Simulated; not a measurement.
**Band structure of LiB**

```
Li B
1.0
     4.00970    0.00000    0.00000
    -2.00485    3.47251    0.00000
     0.00000    0.00000    3.09538
Li B
2 2
Direct
  0.33333 0.66667 0.25000
  0.66667 0.33333 0.75000
  0.00000 0.00000 0.25000
  0.00000 0.00000 0.75000
```

Atom numbers follow the list: Li1, Li2, B3, B4.

The conventional cell has a = 4.010 Å, b = 4.010 Å, c = 3.095 Å, α = 90.00°, β = 90.00°, γ = 120.00°. Li (atom 1) is surrounded by 3 B at 2.32 Å. B (atom 3) is surrounded by 2 B at 1.55 Å.

Structure from Materials Project entry mp-1001835 (possibly hypothetical), not relaxed further.

Computed with DFT, PBEsol, all-electron LAPW, scalar-relativistic.

Numerical set-up: a Γ-centred 11×11×12 k mesh, Fermi–Dirac smearing of 0.08 eV, basis error target 1 meV/atom, no spin polarisation.

Points in fractions of the reciprocal vectors of this cell: Γ (0, 0, 0), M (0.5, 0, 0), K (0.333, 0.333, 0), A (0, 0, 0.5), L (0.5, 0, 0.5), H (0.333, 0.333, 0.5). The path joins them by straight lines in the order Γ–M–K–Γ–A–L–H–A–L; legs that retrace an earlier one aren't tabulated. Energies are in eV from the Fermi level.

**Question.** Metal or insulator at this level of theory?

**Answer.** No gap opens: metallic or semimetallic.

**Question.** Tabulate bands 4 to 10, counted from the lowest band of the run, along the path.

**Answer.** 
```json
{"k (1/Å)": "0.00", "point": "Γ", "band 4": "-45.44", "band 5": "-10.36", "band 6": "-3.66", "band 7": "-2.35", "band 8": "-2.35", "band 9": "2.97", "band 10": "3.73"}
{"k (1/Å)": "0.23", "point": "", "band 4": "-45.44", "band 5": "-10.30", "band 6": "-3.63", "band 7": "-2.82", "band 8": "-2.54", "band 9": "3.21", "band 10": "3.92"}
{"k (1/Å)": "0.45", "point": "", "band 4": "-45.45", "band 5": "-10.12", "band 6": "-3.75", "band 7": "-3.57", "band 8": "-2.91", "band 9": "3.08", "band 10": "5.08"}
{"k (1/Å)": "0.68", "point": "", "band 4": "-45.45", "band 5": "-9.92", "band 6": "-4.53", "band 7": "-3.50", "band 8": "-3.22", "band 9": "2.92", "band 10": "6.28"}
{"k (1/Å)": "0.90", "point": "M", "band 4": "-45.46", "band 5": "-9.82", "band 6": "-4.83", "band 7": "-3.48", "band 8": "-3.33", "band 9": "2.87", "band 10": "6.64"}
{"k (1/Å)": "1.04", "point": "", "band 4": "-45.46", "band 5": "-9.81", "band 6": "-4.81", "band 7": "-3.48", "band 8": "-3.46", "band 9": "3.14", "band 10": "6.64"}
{"k (1/Å)": "1.17", "point": "", "band 4": "-45.46", "band 5": "-9.78", "band 6": "-4.72", "band 7": "-3.76", "band 8": "-3.47", "band 9": "3.86", "band 10": "6.62"}
{"k (1/Å)": "1.30", "point": "", "band 4": "-45.46", "band 5": "-9.75", "band 6": "-4.58", "band 7": "-4.11", "band 8": "-3.46", "band 9": "4.90", "band 10": "6.50"}
{"k (1/Å)": "1.43", "point": "K", "band 4": "-45.47", "band 5": "-9.74", "band 6": "-4.39", "band 7": "-4.39", "band 8": "-3.46", "band 9": "6.05", "band 10": "6.05"}
{"k (1/Å)": "1.69", "point": "", "band 4": "-45.46", "band 5": "-9.82", "band 6": "-4.50", "band 7": "-3.86", "band 8": "-3.48", "band 9": "4.93", "band 10": "4.94"}
{"k (1/Å)": "1.95", "point": "", "band 4": "-45.45", "band 5": "-10.05", "band 6": "-3.91", "band 7": "-3.55", "band 8": "-3.21", "band 9": "4.00", "band 10": "4.13"}
{"k (1/Å)": "2.21", "point": "", "band 4": "-45.44", "band 5": "-10.28", "band 6": "-3.62", "band 7": "-2.94", "band 8": "-2.61", "band 9": "3.37", "band 10": "3.76"}
{"k (1/Å)": "2.47", "point": "Γ", "band 4": "-45.44", "band 5": "-10.36", "band 6": "-3.66", "band 7": "-2.35", "band 8": "-2.35", "band 9": "2.97", "band 10": "3.73"}
{"k (1/Å)": "2.73", "point": "", "band 4": "-45.44", "band 5": "-10.20", "band 6": "-4.13", "band 7": "-2.12", "band 8": "-2.12", "band 9": "3.01", "band 10": "3.95"}
{"k (1/Å)": "2.98", "point": "", "band 4": "-45.44", "band 5": "-9.72", "band 6": "-5.26", "band 7": "-1.42", "band 8": "-1.42", "band 9": "3.11", "band 10": "4.51"}
{"k (1/Å)": "3.23", "point": "", "band 4": "-45.45", "band 5": "-8.93", "band 6": "-6.60", "band 7": "-0.26", "band 8": "-0.26", "band 9": "3.31", "band 10": "3.31"}
{"k (1/Å)": "3.49", "point": "A", "band 4": "-45.46", "band 5": "-7.87", "band 6": "-7.87", "band 7": "1.34", "band 8": "1.34", "band 9": "1.34", "band 10": "1.34"}
{"k (1/Å)": "3.71", "point": "", "band 4": "-45.46", "band 5": "-7.81", "band 6": "-7.81", "band 7": "0.69", "band 8": "0.69", "band 9": "1.17", "band 10": "1.17"}
{"k (1/Å)": "3.94", "point": "", "band 4": "-45.46", "band 5": "-7.65", "band 6": "-7.65", "band 7": "-0.41", "band 8": "-0.41", "band 9": "0.82", "band 10": "0.82"}
{"k (1/Å)": "4.17", "point": "", "band 4": "-45.46", "band 5": "-7.47", "band 6": "-7.47", "band 7": "-1.26", "band 8": "-1.26", "band 9": "0.52", "band 10": "0.52"}
{"k (1/Å)": "4.39", "point": "L", "band 4": "-45.46", "band 5": "-7.38", "band 6": "-7.38", "band 7": "-1.58", "band 8": "-1.58", "band 9": "0.41", "band 10": "0.41"}
{"k (1/Å)": "4.52", "point": "", "band 4": "-45.46", "band 5": "-7.37", "band 6": "-7.37", "band 7": "-1.59", "band 8": "-1.59", "band 9": "0.33", "band 10": "0.33"}
{"k (1/Å)": "4.65", "point": "", "band 4": "-45.46", "band 5": "-7.35", "band 6": "-7.35", "band 7": "-1.64", "band 8": "-1.64", "band 9": "0.17", "band 10": "0.17"}
{"k (1/Å)": "4.78", "point": "", "band 4": "-45.46", "band 5": "-7.32", "band 6": "-7.32", "band 7": "-1.70", "band 8": "-1.70", "band 9": "0.04", "band 10": "0.04"}
{"k (1/Å)": "4.91", "point": "H", "band 4": "-45.46", "band 5": "-7.30", "band 6": "-7.30", "band 7": "-1.73", "band 8": "-1.73", "band 9": "-0.01", "band 10": "-0.01"}
{"k (1/Å)": "5.17", "point": "", "band 4": "-45.46", "band 5": "-7.38", "band 6": "-7.38", "band 7": "-1.49", "band 8": "-1.49", "band 9": "0.17", "band 10": "0.17"}
{"k (1/Å)": "5.44", "point": "", "band 4": "-45.46", "band 5": "-7.59", "band 6": "-7.59", "band 7": "-0.69", "band 8": "-0.69", "band 9": "0.61", "band 10": "0.61"}
{"k (1/Å)": "5.70", "point": "", "band 4": "-45.46", "band 5": "-7.79", "band 6": "-7.79", "band 7": "0.53", "band 8": "0.53", "band 9": "1.11", "band 10": "1.11"}
{"k (1/Å)": "5.96", "point": "A", "band 4": "-45.46", "band 5": "-7.87", "band 6": "-7.87", "band 7": "1.34", "band 8": "1.34", "band 9": "1.34", "band 10": "1.34"}
```

The run behind this (4 atoms in its input) took 26 s on one thread (processor not recorded). The program was a development build.
